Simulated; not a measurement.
**Computed properties of Ta₂Se**

```
Ta Se
1.0
     3.37500    0.00000    0.00000
     0.00000    3.37500    0.00000
     0.00000    0.00000    9.83200
Ta Se
4 2
Direct
  0.50000 0.00000 0.75530
  0.00000 0.50000 0.24470
  0.50000 0.00000 0.07760
  0.00000 0.50000 0.92240
  0.50000 0.00000 0.36650
  0.00000 0.50000 0.63350
```

Atoms are numbered in the order listed.

The cell is COD entry 1540056, as deposited and not checked against the literature; nothing was relaxed.

Spin–orbit coupling is left out, though it moves levels of the heavy atoms by tenths of an eV or more.

Methods: DFT, PBE, all-electron LAPW, scalar-relativistic; DFT, PBE, PAW with the program's default frozen-core files, scalar-relativistic.

For LAPW: a Γ-centred 7×7×3 k mesh, Fermi–Dirac smearing of 0.03 eV, basis error target 0.5 meV/atom, no spin polarisation. PAW takes a cutoff of 420 eV at this cell. The runs share mesh, smearing and spin set-up. Values come from LAPW unless marked.

```
Pressure at this cell                                                                                                  : 3.18 GPa
Band gap                                                                                                               : none at this level of theory (metallic, semimetallic, or a small gap that the functional closes)
Largest force                                                                                                          : 0.00369 Ha/bohr on Ta3
Density of states at the Fermi level (0.2 eV bin)                                                                      : 3.17 states/eV per cell
Löwdin charges (with 0.47 e of the cell spilling out of the atomic basis, so their sizes and signs hang on that basis) : Ta1 0.22, Ta3 0.15, Se5 -0.13 e
Bader charges (from the PAW run)                                                                                       : Ta1 +0.65, Ta3 +0.26, Se5 -0.91 e
Volume per atom                                                                                                        : 18.67 Å³
```

Of two timed runs behind this (inputs of 6 atoms), the shorter needed 43 s of wall time and the longer 2.4 min, on 2 threads (processor not recorded). The program was a development build.
